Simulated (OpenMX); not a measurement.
TiPbO3:

```
Pb Ti O
1.0
     3.96905    0.00000    0.00000
     0.00000    3.96905    0.00000
     0.00000    0.00000    3.96905
Pb Ti O
1 1 3
Cartesian
  0.0000 0.0000 0.0000
  1.9845 1.9845 1.9845
  0.0000 1.9845 1.9845
  1.9845 1.9845 0.0000
  1.9845 0.0000 1.9845
```

Measurements of this composition are mostly on another form, of space group No. 99.

Base run:

* Program: OpenMX 3.8.5
* Functional: PBE
* Potentials or basis: OpenMX 2013 PBE set, Pb8.0-s3p2d2f1, Ti7.0-s3p2d1, O6.0-s2p2d1, grid cutoff 500 Ry
* k mesh: 7 × 7 × 7
* Occupations: fermi-dirac, width 0.05 eV
* Spin: no spin polarisation

Its results: band gap on the k mesh 1.58 eV, indirect (least direct gap 1.59 eV); pressure 0.1 GPa.

**Question.** The run is repeated on the same cell with these changes: functional from PBE to LDA; potentials or basis from OpenMX 2013 PBE set, Pb8.0-s3p2d2f1, Ti7.0-s3p2d1, O6.0-s2p2d1, grid cutoff 500 Ry to OpenMX 2013 LDA set, Pb8.0-s3p2d2, Ti7.0-s2p2d1, O6.0-s2p2, grid cutoff 500 Ry. What comes out?

**Answer.** Band gap on the k mesh 1.47 eV, indirect (least direct gap 1.49 eV); pressure -7.6 GPa.

Caveats: the transition metal has a single d function, too few for pressures, volumes and moments; spin-orbit coupling is left out, which as a rule narrows the gap of such compounds by several tenths of an eV; the basis of atomic orbitals isn't converged, which shifts pressures, moduli and gaps; an odd mesh through Γ misses points on the zone boundary, where band edges often lie (some runs); the mesh misses the band edges, which the band path finds closer together (some runs).

Wall time of the runs with 5 atoms in the input: LDA band structure, 2.5 min on one thread of Arm Neoverse V2; PBE single point, 5.1 min on one thread of Arm Neoverse V1. Launch command: `openmx TiPbO3.dat -nt 1 > TiPbO3.std`. The times give a sense of scale, and aren't a controlled comparison. The hosts were shared, so the times are rough.
